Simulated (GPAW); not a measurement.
The system is ScF3.

```xyz
4
Lattice="4.0125 0.0000 0.0000 0.0000 4.0125 0.0000 0.0000 0.0000 4.0125" Properties=species:S:1:pos:R:3 pbc="T T T"
Sc    0.0000    0.0000    0.0000
F     0.0000    0.0000    2.0062
F     0.0000    2.0062    0.0000
F     2.0062    0.0000    0.0000
```

Base run:

| Item | Value |
| --- | --- |
| Program | GPAW 26.7.0 |
| Functional | LDA |
| Potentials or basis | the program's PAW data sets (release 1.2.1) made for this functional |
| Cutoff | 600 eV |
| Basis | pw |
| k mesh | 6 × 6 × 6 |
| Occupations | fermi-dirac, width 0.05 eV |
| Spin | no spin polarisation |

Its results: band gap on the k mesh 6.20 eV, indirect (least direct gap 6.74 eV); pressure -3.5 GPa.

**Question.** The run is repeated on the same cell with these changes: functional from LDA to PBE; potentials or basis from the program's PAW data sets (release 1.2.1) made for this functional to GPAW PAW data sets (gpaw-data 1.2.1), newer versions; cutoff from 600 eV to 800 eV. What comes out?

**Answer.** Band gap on the k mesh 6.33 eV, indirect (least direct gap 6.85 eV); pressure 3.0 GPa.

Caveats: the cutoff is short for stress and forces, so pressures can be off by a GPa or more (some runs).

Wall time of the runs with 4 atoms in the input: LDA single point, 24 s on one thread of Arm Neoverse V1; PBE band structure, 61 s on one thread of AMD EPYC 9R45 (Zen 5). This isn't a like-for-like benchmark. The hosts were shared, so the times are rough.
